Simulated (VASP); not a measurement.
# Ti2O (P-3m1) in VASP: further runs, part 2 of 2

VASP 6.6.1.

### Step 4. Single point, PBEsol

INCAR reads:

```
SYSTEM = Ti2O
PREC     = Accurate       ! precision mode
ENCUT    = 520            ! plane-wave cutoff, eV
EDIFF    = 1E-6           ! SCF threshold, eV
ISMEAR   = 0              ! smearing method
SIGMA    = 0.02           ! smearing width, eV
LREAL    = .False.        ! projectors in reciprocal space
LASPH    = .True.         ! aspherical terms in the spheres
NELM     = 100            ! most SCF steps
ALGO     = Fast           ! electronic algorithm
ISIF     = 2              ! what is computed and relaxed
LWAVE    = .False.        ! write WAVECAR
LCHARG   = .True.         ! write CHGCAR
GGA      = PS             ! functional
LELF     = .True.         ! ELF
LVHAR    = .True.       
NBANDS   = 22             ! bands
```

KPOINTS reads:

```
regular mesh
0
Gamma
  10 10 6
  0 0 0
```

POSCAR reads:

```
Ti2O
1.0
    2.9194000000      0.0000000000      0.0000000000
   -1.4597000000      2.5282745638      0.0000000000
    0.0000000000      0.0000000000      4.7130000000
Ti O
2 1
Cartesian
   -0.0000000001      1.6855163760      3.3992983800
    1.4597000001      0.8427581878      1.3137016200
    0.0000000000      0.0000000000      0.0000000000
```

Potentials or basis: VASP PAW PBE potentials, release 64 (Ti_sv, O).

On the command line:

```sh
cat potpaw_PBE.64/Ti_sv/POTCAR potpaw_PBE.64/O/POTCAR > POTCAR
mpirun -np 1 vasp_std > vasp.out
```

OUTCAR:

```text
SYSTEM = Ti2O
   PREC = Accurate
   ENCUT = 520
   EDIFF = 1E-6
   ISMEAR = 0
   LREAL = .False.
   LASPH = .True.
   NELM = 100
   ISIF = 2
   GGA = PS

 ion  position               nearest neighbor table
   1  0.333  0.667  0.721-   3 2.14   3 2.14   3 2.14   2 2.68   2 2.68   2 2.68
   2  0.667  0.333  0.279-   3 2.14   3 2.14   3 2.14   1 2.68   1 2.68   1 2.68
   3  0.000  0.000  0.000-   1 2.14   2 2.14   2 2.14   1 2.14   2 2.14   1 2.14

  LATTYP: Found a hexagonal cell.
 ALAT       =     2.9194000000
 C/A-ratio  =     1.6143728163

  Lattice vectors:
[... 224 lines left out ...]
      6     -22.5599      2.00000
[... 989 lines left out ...]
     21      12.8034      0.00000
     22      14.1070      0.00000

 [... further k-points ...]
[... 5 lines left out ...]
  --------------------------------------------------------------------------------------
  -------------------------------------------------------------------------------------
  Total        0.7105853      0.7105853      1.7440442      0.0000000      0.0000000      0.0000000
  in kB       32.7274035     32.7274035     80.3253797      0.0000000      0.0000000      0.0000000
  external PRESSURE =      48.5933956 kB  Pullay stress =       0.0000000 kB

 VOLUME and BASIS-vectors are now :
 -----------------------------------------------------------------------------
  energy-cutoff  :      520.00
  volume of cell :       34.79
      direct lattice vectors                 reciprocal lattice vectors
     2.919400000  0.000000000  0.000000000     0.342536138  0.197763331  0.000000000
    -1.459700000  2.528274564  0.000000000     0.000000000  0.395526662  0.000000000
     0.000000000  0.000000000  4.713000000     0.000000000  0.000000000  0.212179079

 POSITION                                       TOTAL-FORCE (eV/Angst)
 -----------------------------------------------------------------------------------
     -0.00000      1.68552      3.39930         0.000000      0.000000      1.249242
      1.45970      0.84276      1.31370        -0.000000     -0.000000     -1.249242
      0.00000      0.00000      0.00000        -0.000000      0.000000      0.000000
 -----------------------------------------------------------------------------------
    total drift:                                0.000000     -0.000000      0.000000

  FREE ENERGIE OF THE ION-ELECTRON SYSTEM (eV)
  ---------------------------------------------------
  free  energy   TOTEN  =       -27.5159160486 eV

  energy  without entropy=      -27.5157830528  energy(sigma->0) =      -27.51584955
```

OSZICAR:

```text
N       E                     dE             d eps       ncg     rms          rms(c)
DAV:   1     0.341223020446E+03    0.34122E+03   -0.15157E+04  3168   0.172E+03
DAV:   2     0.979071025475E+01   -0.33143E+03   -0.31688E+03  3354   0.482E+02
DAV:   3    -0.286813732874E+02   -0.38472E+02   -0.37571E+02  5002   0.145E+02
[... 28 lines left out ...]
RMM:  32    -0.275159121565E+02   -0.14666E-05   -0.22255E-05  4333   0.259E-02    0.151E-02
RMM:  33    -0.275159134196E+02   -0.12631E-05   -0.18089E-05  4101   0.228E-02    0.151E-02
RMM:  34    -0.275159144814E+02   -0.10619E-05   -0.13163E-05  3955   0.198E-02    0.155E-02
RMM:  35    -0.275159153934E+02   -0.91191E-06   -0.10737E-05  3772   0.176E-02    0.151E-02
RMM:  36    -0.275159160486E+02   -0.65525E-06   -0.80890E-06  3615   0.157E-02
   1 F= -.27515916E+02 E0= -.27515850E+02  d E =-.132996E-03
```

It took 2 min on 1 thread of Intel Xeon Platinum 8559C (Emerald Rapids), shared host; peak memory 0.17 GiB.

What came out:

```yaml
Free_energy: -27.5159 eV
Pressure: 4.9 GPa
Largest_force: 1.249 eV/Å
Band_gap_on_the_k_mesh: none (metal or under the smearing width)
```

Forces on the atoms (eV/Å):
```
Ti   0.000  0.000  1.249
Ti   0.000  0.000 -1.249
O    0.000  0.000  0.000
```

Stress tensor (GPa, compression positive):
```
3.27 0.00 0.00
0.00 3.27 0.00
0.00 0.00 8.03
```

Caveat: the PAW data sets were made with another functional, which shifts forces and pressure a little; semilocal functionals often make such compounds metallic where correlation or magnetic order opens a gap, which also shifts bond lengths.

### Step 5. Single point, PBEsol

run.py reads:

```python
from ase.calculators.vasp import Vasp
from ase.dft.bandgap import bandgap
from ase.io import read

atoms = read('Ti2O.cif', primitive_cell=True, subtrans_included=False)
calc = Vasp(
    directory='calc',
    xc='pbesol',
    pp='PBE',
    setups='recommended',
    prec='Accurate',
    encut=520,
    ediff=1e-07,
    ismear=0,
    sigma=0.02,
    lreal=False,
    lasph=True,
    nelm=80,
    algo='Normal',
    isif=2,
    lwave=False,
    lcharg=False,
    kpts=[10, 10, 6],
    gamma=True,
)
atoms.calc = calc

print('energy (eV):', atoms.get_potential_energy())
print('free energy (eV):', atoms.get_potential_energy(force_consistent=True))
print('forces (eV/A):')
print(atoms.get_forces())
print('stress (eV/A^3, Voigt):', atoms.get_stress())
print('Fermi level (eV):', calc.get_fermi_level())
gap, top, bottom = bandgap(calc)
print('band gap (eV):', gap, 'from (spin, k, band)', top, 'to', bottom)
```

Ti2O.cif reads:

```cif
data_Ti2O
_cell_length_a 2.91940000
_cell_length_b 2.91940000
_cell_length_c 4.71300000
_cell_angle_alpha 90.00000000
_cell_angle_beta 90.00000000
_cell_angle_gamma 120.00000000
_space_group_name_H-M_alt 'P-3m1'
_space_group_name_Hall '-P 3 2"'
_space_group_IT_number 164
loop_
_space_group_symop_operation_xyz
'x,y,z'
'-x,-y,-z'
'-y,x-y,z'
'y,-x+y,-z'
'-x+y,-x,z'
'x-y,x,-z'
'y,x,-z'
'-y,-x,z'
'x-y,-y,-z'
'-x+y,y,z'
'-x,-x+y,-z'
'x,x-y,z'
loop_
_atom_site_label
_atom_site_type_symbol
_atom_site_symmetry_multiplicity
_atom_site_Wyckoff_symbol
_atom_site_fract_x
_atom_site_fract_y
_atom_site_fract_z
_atom_site_occupancy
Ti1 Ti 2 d 0.3333333333 0.6666666667 0.7212600000 1
O1 O 1 a 0.0000000000 0.0000000000 0.0000000000 1
```

On the command line:

```sh
python run.py
```

Wall time 43 s (1 thread of Intel Xeon Platinum 8559C (Emerald Rapids), shared host); peak memory 0.18 GiB.

The run converged. Its results:

```yaml
Free_energy: -27.5159 eV
Pressure: 4.7 GPa
Largest_force: 1.249 eV/Å
Band_gap_on_the_k_mesh: none (metal or under the smearing width)
```

Forces on the atoms (eV/Å):
```
Ti   0.000  0.000  1.249
Ti   0.000  0.000 -1.249
O    0.000  0.000  0.000
```

Stress tensor (GPa, compression positive):
```
3.07 0.00 0.00
0.00 3.07 0.00
0.00 0.00 7.84
```

Levels at points of the mesh, in eV from the Fermi level:
```csv
k point,band 12,band 13,band 14,band 15,band 16,band 17,band 18,band 19
"(0.00, 0.00, 0.00)",-5.71,-3.68,-0.37,0.40,0.49,0.49,0.99,0.99
"(0.50, 0.00, 0.00)",-6.25,-2.80,-1.33,-0.41,1.29,1.73,3.02,3.12
"(0.00, 0.00, 0.50)",-5.80,-1.98,-1.53,0.13,0.13,1.47,2.03,2.03
"(0.50, 0.00, 0.50)",-6.14,-1.58,-1.37,-0.58,-0.38,0.85,3.01,3.13
```

Caveat: the PAW data sets were made with another functional, which shifts forces and pressure a little; semilocal functionals often make such compounds metallic where correlation or magnetic order opens a gap, which also shifts bond lengths.

### Step 6. Relaxation of cell and atoms, r2SCAN

INCAR reads:

```
SYSTEM = Ti2O
  ALGO = Normal
  EDIFF = 1E-7
  EDIFFG = -0.01
  ENCUT = 600
  IBRION = 2
  ISIF = 3
  ISMEAR = -1
  LASPH = .True.
  LCHARG = .False.
  LMIXTAU = .True.
  LREAL = .False.
  LWAVE = .False.
  METAGGA = R2SCAN
  NELM = 80
  NSW = 60
  PREC = Accurate
  SIGMA = 0.05
```

KPOINTS reads:

```
k-points
0
Gamma
  10 10 6
  0 0 0
```

POSCAR reads:

```
Ti2O
1.0
    2.9194000000      0.0000000000      0.0000000000
   -1.4597000000      2.5282745638      0.0000000000
    0.0000000000      0.0000000000      4.7130000000
Ti O
2 1
Direct
    0.3333333333      0.6666666667      0.7212600000
    0.6666666667      0.3333333333      0.2787400000
    0.0000000000      0.0000000000      0.0000000000
```

Potentials or basis: VASP PAW PBE potentials, release 64 (Ti_sv, O).

On the command line:

```sh
cat potpaw_PBE.64/Ti_sv/POTCAR potpaw_PBE.64/O/POTCAR > POTCAR
mpirun -np 1 vasp_std > vasp.out
```

OUTCAR:

```text
SYSTEM = Ti2O
   EDIFF = 1E-7
   EDIFFG = -0.01
   ENCUT = 600
   IBRION = 2
   ISIF = 3
   ISMEAR = -1
   LASPH = .True.
   LREAL = .False.
   METAGGA = R2SCAN
   NELM = 80
   NSW = 60
   PREC = Accurate

 ion  position               nearest neighbor table
   1  0.333  0.667  0.721-   3 2.14   3 2.14   3 2.14   2 2.68   2 2.68   2 2.68
   2  0.667  0.333  0.279-   3 2.14   3 2.14   3 2.14   1 2.68   1 2.68   1 2.68
   3  0.000  0.000  0.000-   1 2.14   2 2.14   1 2.14   2 2.14   2 2.14   1 2.14

  LATTYP: Found a hexagonal cell.
 ALAT       =     2.9194000000
 C/A-ratio  =     1.6143728163

  Lattice vectors:

 A1 = (   2.9194000000,   0.0000000000,   0.0000000000)
 A2 = (  -1.4597000000,   2.5282745638,   0.0000000000)
 A3 = (   0.0000000000,   0.0000000000,   4.7130000000)

Analysis of symmetry for initial positions (statically):
=====================================================================
 Subroutine PRICEL returns:
 Original cell was already a primitive cell.

 Routine SETGRP: Setting up the symmetry group for a
 hexagonal supercell.

 Subroutine GETGRP returns: Found 12 space group operations
 (whereof 12 operations were pure point group operations)
 out of a pool of 24 trial point group operations.

The static configuration has the point symmetry D_3d.

Analysis of symmetry for dynamics (positions and initial velocities):
[... 266 lines left out ...]
  ---------------------------------------------------
  free  energy   TOTEN  =       -37.8604272250 eV

  energy  without entropy=      -37.8524758519  energy(sigma->0) =      -37.85645154

 E-fermi :   9.9344     XC(G=0): -13.0791

 val. band max:        9.8895575731   @ k =   0.1000   0.1000   0.0000
 cond. band min:       9.9433124243   @ k =   0.2000   0.0000   0.1667
 fundamental gap:      0.0537548511
 Fermi energy:         9.9344478397

 k-point     1 :       0.0000    0.0000    0.0000
  band No.  band energies     occupation
      1     -49.7645      2.00000
      2     -49.6334      2.00000
      3     -25.3707      2.00000
      4     -24.7078      2.00000
      5     -24.7078      2.00000
      6     -24.6417      2.00000
[... 517 lines left out ...]
     18      12.7491      0.00000
     19      12.7937      0.00000

 [... further k-points ...]

[... ionic steps 4 to 7 ...]

--------------------------------------- Ionic step        8  -------------------------------------------

 number of electron      29.9999995 magnetization

------------------------ aborting loop because EDIFF is reached ----------------------------------------
[... 69 lines left out ...]
--------------------------------------- Ionic step       10  -------------------------------------------

 number of electron      29.9999995 magnetization

 Free energy of the ion-electron system (eV)
  ---------------------------------------------------
  ext. energy  EPLUGINS =         0.00000000
  ---------------------------------------------------
  free energy    TOTEN  =       -37.86771165 eV

  energy without entropy =      -37.86016900  energy(sigma->0) =      -37.86394033

 E-fermi :  10.0131     XC(G=0): -13.1220

 val. band max:        9.9907833322   @ k =   0.1000   0.1000   0.0000
 cond. band min:      10.0157708161   @ k =   0.2000   0.0000   0.1667
 fundamental gap:      0.0249874838
 Fermi energy:        10.0131344925

 k-point     1 :       0.0000    0.0000    0.0000
  band No.  band energies     occupation
      1     -49.6682      2.00000
      2     -49.5407      2.00000
      3     -25.2841      2.00000
      4     -24.6118      2.00000
      5     -24.6117      2.00000
      6     -24.5455      2.00000
[... 549 lines left out ...]
  FREE ENERGIE OF THE ION-ELECTRON SYSTEM (eV)
  ---------------------------------------------------
  free  energy   TOTEN  =       -37.8677116515 eV

  energy  without entropy=      -37.8601690017  energy(sigma->0) =      -37.86394033

 reached required accuracy - stopping structural energy minimisation
```

OSZICAR:

```text
N       E                     dE             d eps       ncg     rms          rms(c)
DAV:   1     0.355084695748E+03    0.35508E+03   -0.17644E+04  2744   0.225E+03
[... 142 lines left out ...]
DAV:   1    -0.378677949263E+02   -0.95047E-04   -0.40072E-03  3064   0.960E-01    0.802E-02
DAV:   2    -0.378677300595E+02    0.64867E-04   -0.44290E-04  2815   0.252E-01    0.382E-02
DAV:   3    -0.378677125756E+02    0.17484E-04   -0.17895E-04  4079   0.119E-01    0.155E-02
DAV:   4    -0.378677116476E+02    0.92800E-06   -0.27659E-05  3942   0.518E-02    0.636E-03
DAV:   5    -0.378677076483E+02    0.39993E-05   -0.12488E-05  3617   0.386E-02    0.256E-03
DAV:   6    -0.378677116611E+02   -0.40128E-05   -0.39865E-06  3456   0.181E-02    0.322E-03
DAV:   7    -0.378677116515E+02    0.96079E-08   -0.25731E-07  2692   0.574E-03
  10 F= -.37867712E+02 E0= -.37863940E+02  d E =-.441847E-04
```

CONTCAR:

```text
Ti2O
   1.00000000000000
     2.9544216483454662    0.0000000000000000   -0.0000000000000000
    -1.4772108241727331    2.5586042009492824    0.0000000000000000
     0.0000000000000000   -0.0000000000000000    4.8267374565050432
  Ti              O
     2     1
Direct
     0.3333333332999970    0.6666666667000030    0.7305740575839518
     0.6666666667000030    0.3333333332999970    0.2694259424160482
     0.0000000000000000    0.0000000000000000    0.0000000000000000

  0.00000000E+00  0.00000000E+00  0.00000000E+00
  0.00000000E+00  0.00000000E+00  0.00000000E+00
  0.00000000E+00  0.00000000E+00  0.00000000E+00
```

Wall time 68 min (1 thread of AMD EPYC 7R43 (Zen 3), shared host); peak memory 0.17 GiB.

What came out:

```yaml
Free_energy: -37.8677 eV
Relaxed_volume: 12.16 Å³/atom
Relaxed_cell: a = 2.954 Å, b = 2.954 Å, c = 4.827 Å, α = 90.00°, β = 90.00°, γ = 120.00°
Space_group_after_relaxing_to_0.05_Å: P-3m1 (No. 164)
Energy_gained_by_relaxing: 32.8 meV/atom
Ionic_steps: 10
Pressure_after_relaxing: 0.0 GPa
Largest_force_after_relaxing: 0.005 eV/Å
Band_gap_on_the_k_mesh: none (metal or under the smearing width)
```

Forces in eV/Å, atoms in the order of the input:
```
Ti   0.000  0.000 -0.005
Ti   0.000  0.000  0.005
O    0.000  0.000  0.000
```

The path:
```csv
step,energy change (eV),largest force (eV/Å),pressure (GPa),volume (Å³)
1,0.0000,0.9997,10.11,34.79
2,-0.0259,0.0414,-9.83,38.59
3,-0.0912,0.3388,-1.69,36.76
4,-0.0913,0.3491,-1.49,36.72
5,-0.0977,0.0210,0.75,36.35
6,-0.0979,0.0408,0.36,36.41
7,-0.0985,0.0024,-0.10,36.50
8,-0.0985,0.0050,-0.20,36.52
9,-0.0985,0.0051,0.11,36.47
10,-0.0985,0.0051,0.01,36.49
```

Final structure:
```xyz
3
Lattice="2.9544 0.0000 0.0000 -1.4772 2.5586 0.0000 0.0000 0.0000 4.8267" Properties=species:S:1:pos:R:3 pbc="T T T"
Ti    0.0000    1.7057    3.5263
Ti    1.4772    0.8529    1.3004
O     0.0000    0.0000    0.0000
```

Caveat: the PAW data sets were made with another functional, which shifts forces and pressure a little; semilocal functionals often make such compounds metallic where correlation or magnetic order opens a gap, which also shifts bond lengths.

### Step 7. The reference run

An earlier run on the cell as given: functional PBE; potentials or basis VASP PAW PBE potentials, release 64 (Ti_sv, O); cutoff 520 eV; k mesh 10 × 10 × 6; occupations fermi-dirac, width 0.05 eV; no spin polarisation.

* Pressure: 12.1 GPa
* Largest force: 1.061 eV/Å
* Band gap on the k mesh: none (metal or under the smearing width)

### Step 8. Overview

```csv
task,level,potentials or basis,U,cell,cutoff (eV),smearing,target pressure,other keys,gap on the mesh (eV),pressure (GPa),largest force (eV/Å)
single point,LDA+U,"VASP PAW LDA potentials, release 64 (Ti_sv, O)",Ti d U = 8 eV,as given,520,fermi-dirac 0.05 eV,-,-,none,21.8,1.37
relaxation of cell and atoms,SCAN+D3(BJ),"VASP PAW PBE potentials, release 54 (Ti_sv, O)",-,relaxed to 30 GPa,600,gaussian 0.05 eV,30 GPa,PSTRESS = 300; IBRION = 1; POTIM = 0.2,none,30.0,-
single point,PBEsol,"VASP PAW PBE potentials, release 64 (Ti_sv, O)",-,as given,520,gaussian 0.02 eV,-,-,none,4.7,1.25
relaxation of cell and atoms,r2SCAN,"VASP PAW PBE potentials, release 64 (Ti_sv, O)",-,relaxed,600,fermi-dirac 0.05 eV,-,-,none,0.0,0.01
single point,PBE,"VASP PAW PBE potentials, release 64 (Ti_sv, O)",-,as given,520,fermi-dirac 0.05 eV,-,-,none,12.1,1.06
```

Alike in all rows: no spin polarisation; k mesh 10 × 10 × 6.

Caveats: semilocal functionals often make such compounds metallic where correlation or magnetic order opens a gap, which also shifts bond lengths (some runs); the PAW data sets were made with another functional, which shifts forces and pressure a little (some runs); forces of over 1 eV/Å show positions far from the minimum, so gaps and moduli don't describe the material at rest (some runs); U without spin polarisation on a metal has little footing (some runs); the cell is relaxed towards a set pressure, so the enthalpy falls and the energy may rise (some runs); pairwise dispersion overbinds metals, which lowers pressure and volume (some runs).

Total energies depend on the potentials used, so only differences within one code and one set of settings carry meaning.
